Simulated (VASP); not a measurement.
The system is MnO2.

```
Mn O
1.0
     2.85658    0.00000    0.00000
    -1.42829    2.47387    0.00000
     0.00000    0.00000    4.60137
Mn O
1 2
Direct
  0.97175 0.98616 0.50509
  0.34615 0.66772 0.70444
  0.68623 0.33476 0.30771
```

The cell comes from a database or a generator and needn't be the stable form of this composition.

The cell isn't the ideal one: atoms moved at random, drawn with an rms of 0.05 Å.

| Item | Value |
| --- | --- |
| Program | VASP 6.6.1 |
| Task | relaxation of the atoms |
| Functional | revPBE |
| Dispersion | D3 |
| Potentials or basis | VASP PAW PBE potentials, release 64 (Mn_sv_GW, O_GW) |
| Cutoff | 600 eV |
| k mesh | 11 × 11 × 6 |
| Occupations | gaussian, width 0.05 eV |
| Spin | no spin polarisation |

At the start: pressure 1.0 GPa; volume 10.84 Å³/atom.

Where does the relaxation end?

Over 10 steps the energy falls by 10.5 meV/atom; space group Cm (No. 8, to 0.05 Å).

Step by step:
```tsv
step	energy change (eV)	largest force (eV/Å)	pressure (GPa)
1	0.0000	0.7685	0.99
2	-0.0293	0.1898	-4.08
3	-0.0306	0.0750	-5.39
4	-0.0306	0.0753	-5.41
5	-0.0309	0.0596	-5.45
6	-0.0313	0.0469	-5.33
7	-0.0313	0.0456	-5.42
8	-0.0314	0.0302	-5.21
9	-0.0314	0.0227	-5.04
10	-0.0315	0.0161	-5.18
```

Final structure:
```yaml
crystal:
  lattice:
    - [2.85658, 0.00000, 0.00000]
    - [-1.42829, 2.47387, 0.00000]
    - [0.00000, 0.00000, 4.60137]
  atoms:
    - { symbol: Mn, position: [0.97175, 0.98616, 0.50509] }
    - { symbol: O, position: [0.34330, 0.66595, 0.71170] }
    - { symbol: O, position: [0.69387, 0.34341, 0.29642] }
```

Caveat: the PAW data sets were made with another functional, which shifts forces and pressure a little; an odd number of electrons without spin polarisation forces a metal; a magnetic or distorted state may lie lower; the run has no spin polarisation; pairwise dispersion overbinds metals, which lowers pressure and volume.

Timing: the revPBE+D3 relaxation behind this (3 atoms in its input) took 20 min on one MPI rank of Intel Xeon Platinum 8488C (Sapphire Rapids). Launch command: `mpirun -np 1 vasp_std > vasp.out`. The host was shared, so the time is rough.
